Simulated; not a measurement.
# Zr2Cu (I4/mmm): reference runs

Reference runs on Zr2Cu: the cell as given and a disturbed copy.

Program: an electronic-structure code. These are calculated values, not measurements. Logs are shortened: lines on timing, memory, paths and dates and some standing lists are left out, and cuts for length are marked.

### 1 The structure

It takes space group I4/mmm (No. 139, tetragonal). Conventional cell: a = 3.222 Å, b = 3.222 Å, c = 11.178 Å, α = 90.00°, β = 90.00°, γ = 90.00°. Zr (site symmetry 4mm) has 4 Cu at 2.85 Å and 8 Zr at 3.13 to 3.22 Å as nearest neighbours. Cu (site symmetry 4/mmm) is surrounded by 8 Zr at 2.85 Å and 4 Cu at 3.22 Å.

The cell comes from a database or a generator and needn't be the stable form of this composition.

### 2 Single point, PBE

Contents of input.yaml:

```yaml
crystal:
  lattice:
    - [-1.6108360691, 1.6108360691, 5.5890778568]
    - [1.6108360691, -1.6108360691, 5.5890778568]
    - [1.6108360691, 1.6108360691, -5.5890778568]
  atoms:
    - { symbol: Zr, position: [0.65372506, 0.65372506, 0.0] }
    - { symbol: Zr, position: [0.34627494, 0.34627494, 0.0] }
    - { symbol: Cu, position: [0.0, 0.0, 0.0] }
hamiltonian:
  xc: pbe
  pseudopotentials: { kind: paw }
kpoints:
  mp_grid: { grid: [12, 12, 12] }
scf:
  occupations: { method: fermi_dirac, width: 0.05 }
output:
  forces: true
  stress: true
  eigenvalues: true
```

Potentials or basis: built-in PAW.

The run is started by

```
> dft run input.yaml --threads 2 --pin off --max-ram 5120MiB --backend cpu --events-out ev --progress --plain --runs-dir out
```

Output:

```text
Warning: RAYON_NUM_THREADS=2 ignored (pool sized by the plan → 2); use --threads N
basis.fft_grid_basis auto: the FFT boxes are laid along the combinations [[1, 0, 1], [0, 1, 1], [0, 0, 1]] of the cell's own vectors, 3.222, 3.222 and 6.036 Å long. The dense box has 24×24×45 points. Along the cell's own vectors, as sized, it would have 45×45×45, 3.52 times as many. Of the 16 symmetry operations that the crystal satisfies within crystal.symmetry.tolerance (time reversal apart; of a slab, those that keep its plane) the dense box along the cell's own vectors carries 16, and the one as laid loses 12 of those. basis.fft_grid_basis: typed keeps the cell's own vectors: state it where this run's energies or levels are differenced outside the engine with another run's, or held beside a run that keeps those vectors.
Engine: dft, aarch64-unknown-linux-gnu
Pseudopotentials: kind: paw
Pseudopotential: Zr, paw, valence charge 12, recommended cutoff 420 eV (normal), Zr.paw
Pseudopotential: Cu, paw, valence charge 19, recommended cutoff 420 eV (normal), Cu.paw
Functional definition: PBE
  parameter kappa = 0.804
  parameter beta = 0.06672455060314922
  exchange = pbe_x(kappa = kappa, mu = beta*pi^2/3)
  correlation = pbe_c(beta = beta)
Crystal: 3 atoms, lattice volume = 58.010 Å³
Basis set: ecut = 420 eV, 1111 PW (Γ), FFT grids on a1+a3, a2+a3, a3, exchange–correlation on 48×48×90 points (8 copies of the dense FFT grid, shifted against one another)
Bands: 26, of which v1, the nominal top of the filled ones, is band 22 counted from 1 (21 counted from 0)
Symmetry: 16 space group operations
Space group: I4/mmm (ITA 139), of the structure as read, at distance tolerance 3.9e-5 Å
k-points: 163 of 1728
Non-local potential: Zr, projectors of the file, l = 0: 3, l = 1: 2, l = 2: 2, l = 3: 2
Non-local potential: Cu, projectors of the file, l = 0: 3, l = 1: 2, l = 2: 3, l = 3: 1
PAW form: soft (Blöchl's): semilocal exchange-correlation on the pseudo side does not see the compensation charge
PAW one-centre angular grid: Zr, 590 points (default); XC on 64 Gauss nodes
PAW one-centre angular grid: Cu, 590 points (default); XC on 64 Gauss nodes
Initial density: superposition of atomic densities (neutral atoms: chi_scale 0, normalization atom), corrected by the library's trained network
Initial wavefunctions: pseudopotential atomic-orbital guess
Functional: x = pbe(κ = 0.804, μ = 0.2195149727645171), c = pbe(β = 0.06672455060314922)
SCF iter   1: F=—  HF=-14993.290152 eV  |F-HF|=—  |Δ(HF+E_count)|=         —  Δρ=4.74e-3  dr2=1.86e-2  ethr=1.77e-3  ⟨swp⟩=3.9  Hψ=14483  notcnv=0
preconditioner: auto → Kerker (q_TF=auto, 2.595 Å⁻¹)  [metal: Δε(μ)=0.006 eV  Ē_g=4.107 eV  σ=0.050 eV  W_gap=0.03  n_scr=20 (ndim 8)  ℏωp=21.3 eV  f_vac=0.000  D(μ)=1.95/eV (n_scr^D=12)]
SCF iter   2: F=—  HF=-14993.289364 eV  |F-HF|=—  |Δ(HF+E_count)|=   7.89e-4  Δρ=2.75e-3  dr2=7.02e-3  ethr=4.33e-5  ⟨swp⟩=1.2  Hψ=5594  notcnv=0
SCF iter   3: F=—  HF=-14993.288871 eV  |F-HF|=—  |Δ(HF+E_count)|=   4.93e-4  Δρ=1.06e-3  dr2=6.45e-4  ethr=1.63e-5  ⟨swp⟩=2.2  Hψ=5952  notcnv=0
SCF iter   4: F=—  HF=-14993.288759 eV  |F-HF|=—  |Δ(HF+E_count)|=   1.11e-4  Δρ=3.70e-4  dr2=5.72e-5  ethr=1.50e-6  ⟨swp⟩=2.0  Hψ=5899  notcnv=0
SCF iter   5: F=—  HF=-14993.288752 eV  |F-HF|=—  |Δ(HF+E_count)|=   7.44e-6  Δρ=6.94e-5  dr2=2.59e-6  ethr=1.33e-7  ⟨swp⟩=2.0  Hψ=6247  notcnv=0
SCF iter   6: F=—  HF=-14993.288752 eV  |F-HF|=—  |Δ(HF+E_count)|=   9.60e-8  Δρ=1.91e-5  dr2=2.00e-7  ethr=6.02e-9  ⟨swp⟩=2.1  Hψ=5883  notcnv=0
SCF iter   7: F=-14993.288752 eV  HF=-14993.288752 eV  |F-HF|=1.22e-8  |Δ(HF+E_count)|=   2.68e-8  Δρ=3.60e-6  dr2=7.31e-9  ethr=2.33e-10  ⟨swp⟩=4.0  Hψ=14684  notcnv=0
SCF 1 converged in 7 iterations: F = -14993.288752 eV  dr2 = 7.31e-9
SCF converged after 7 iterations
Free energy (F): -14993.288752 eV
Harris-Foulkes:  -14993.288752 eV  (|F-HF|=1.22e-8)
Internal energy: -14993.272860 eV  (E = F + TS)
E sigma→0 (E₀):  -14993.280806 eV
Entropy (-TS):   -0.015892 eV (-5.297 meV/atom)
Fermi energy:    14.704416 eV
--- Per-component energies (eV) ---
  E_band       = -584.554953
  E_kinetic    = 965.426391
  E_local      = -6452.132814  (includes V_loc(G=0)·N_el)
  E_nonlocal   = 545.808815
  E_hartree    = 2730.374690
  E_xc         = -413.115919
  E_vxc        = -497.702727  (∫ρ·V_xc dr)
  E_paw        = -7567.613402  (= ΣΔE_a)
  E_vpaw       = -606.711019  (= ΣTr[D̂ρ^β])
  E_aug_tail   = 0.000324  (compensation charges beyond the density's cutoff)
  E_ewald      = -4802.020944
  E_smearing   = -0.015892  (= −TS)
  E_closure    = 0.000000  (closes the sum)
  Σ components = -14993.288752   (vs F -14993.288752, Δ=0.00e0)
--- Forces (eV/Å), atoms counted from 1 ---
  atom   1  Zr     0.00000000     0.00000000     0.06310046
  atom   2  Zr     0.00000000     0.00000000    -0.06310046
  atom   3  Cu    -0.00000000     0.00000000     0.00000000
  max |Σ_I F_I| component: 1.39e-17 eV/Å
--- Stress (GPa, compression-positive) ---
        0.847815       0.000000      -0.000000
        0.000000       0.847815       0.000000
        0.000000       0.000000       0.823343
  P = ⅓ Tr σ = 0.8397 GPa (8.397 kbar)
--- Band table (eV; the first three rows and the last of 163) ---
  k-point 0: bands = ["-98.3295", "-55.7107", "-55.7107", "-55.6429", "-34.1348", "-34.0045", "-12.4523", "-11.9783", "-11.9783", "-11.8031", "-11.7689", "-11.7689", "7.9266", "10.8851", "10.9910", "11.5509", "11.5949", "11.5949", "11.6960", "12.9750", "14.3113", "15.0278", "16.6263", "16.6263", "16.7420", "17.3726"]
  k-point 1: bands = ["-98.3295", "-55.7109", "-55.7109", "-55.6429", "-34.1248", "-34.0026", "-12.4380", "-12.0252", "-12.0129", "-11.8123", "-11.7943", "-11.7781", "8.1846", "10.9308", "11.0620", "11.4509", "11.5499", "11.6535", "11.9487", "13.1690", "14.1415", "15.0585", "16.1372", "16.3005", "16.4942", "17.3399"]
  k-point 2: bands = ["-98.3295", "-55.7114", "-55.7114", "-55.6428", "-34.0977", "-33.9973", "-12.4047", "-12.1062", "-12.1048", "-11.9210", "-11.8632", "-11.7567", "8.8929", "11.0647", "11.2301", "11.3940", "11.4573", "11.5210", "12.6473", "13.6293", "13.7329", "15.0528", "15.8501", "15.8814", "16.2683", "16.6635"]
  k-point 162: bands = ["-98.3295", "-55.7108", "-55.7108", "-55.6429", "-34.1240", "-34.0156", "-12.3056", "-11.9891", "-11.9891", "-11.9612", "-11.7575", "-11.7575", "8.9050", "10.1954", "10.7624", "10.7656", "11.5967", "11.5967", "11.6994", "13.3356", "13.7941", "14.8298", "15.7332", "15.7332", "17.5235", "18.1286"]
```

Run time: 6.6 s. Hardware: 2 threads of Arm Neoverse V1, shared host; peak memory 0.48 GiB.

Results:

- Free energy: -14993.2888 eV
- Pressure: 0.8 GPa
- Largest force: 0.063 eV/Å
- Band gap on the k mesh: none (metal or under the smearing width)

Forces in eV/Å, atoms in the order of the input:
```
Zr   0.000  0.000  0.063
Zr   0.000  0.000 -0.063
Cu   0.000  0.000  0.000
```

### 3 Single point, PBE (atoms moved at random, drawn with an rms of 0.05 Å)

input.yaml: that of step 2 with these lines changed.

```diff
@@ -6,5 +6,5 @@
   atoms:
-    - { symbol: Zr, position: [0.65372506, 0.65372506, 0.0] }
-    - { symbol: Zr, position: [0.34627494, 0.34627494, 0.0] }
-    - { symbol: Cu, position: [0.0, 0.0, 0.0] }
+    - { symbol: Zr, position: [0.649407, 0.666487, -0.000611] }
+    - { symbol: Zr, position: [0.354723, 0.348942, 0.016889] }
+    - { symbol: Cu, position: [0.002212, 0.006455, 0.004239] }
 hamiltonian:
@@ -20 +20,5 @@
   eigenvalues: true
+  write_density: true
+  write_potential: true
+  elf: true
+  volumetric_format: npy
```

Potentials or basis: built-in PAW.

The run is started by

```
> dft run input.yaml --threads 2 --pin off --max-ram 5120MiB --backend cpu --events-out ev --progress --plain --runs-dir out
```

Wall time 92 s (2 threads of Arm Neoverse V1, shared host); peak memory 1.3 GiB.

It converged, with:

```yaml
Free_energy: -14993.2587 eV
Pressure: 1.3 GPa
Largest_force: 0.660 eV/Å
Band_gap_on_the_k_mesh: none (metal or under the smearing width)
```

Forces in eV/Å, atoms in the order of the input:
```
Zr  -0.054  0.290 -0.546
Zr   0.025 -0.299  0.588
Cu   0.029  0.009 -0.042
```

Stress tensor (GPa, compression positive):
```
 1.19 -0.01  0.08
-0.01  1.20 -0.60
 0.08 -0.60  1.56
```

Levels at points of the mesh, in eV from the Fermi level:
| k point | band 18 | band 19 | band 20 | band 21 | band 22 | band 23 | band 24 | band 25 |
| --- | --- | --- | --- | --- | --- | --- | --- | --- |
| (0.00, 0.00, 0.00) | -3.06 | -2.94 | -1.89 | -0.45 | 0.39 | 1.77 | 1.79 | 2.44 |
| (0.00, 0.00, -0.50) | -2.56 | -2.29 | -2.01 | -1.00 | -0.82 | 1.61 | 1.68 | 3.39 |
| (0.00, -0.50, 0.00) | -3.11 | -2.24 | -1.21 | -0.69 | 0.50 | 0.78 | 0.81 | 0.98 |
| (0.00, -0.50, -0.50) | -3.09 | -2.24 | -1.20 | -0.79 | 0.40 | 0.90 | 0.93 | 0.94 |
| (-0.50, 0.00, 0.00) | -3.12 | -2.25 | -1.21 | -0.55 | 0.64 | 0.67 | 0.74 | 0.94 |
| (-0.50, 0.00, -0.50) | -3.11 | -2.25 | -1.21 | -0.65 | 0.53 | 0.75 | 0.79 | 0.98 |
| (-0.50, -0.50, 0.00) | -2.56 | -2.28 | -2.00 | -1.00 | -0.82 | 1.61 | 1.67 | 3.38 |
| (-0.50, -0.50, -0.50) | -3.06 | -2.94 | -1.54 | -1.01 | 0.21 | 1.00 | 1.02 | 3.17 |
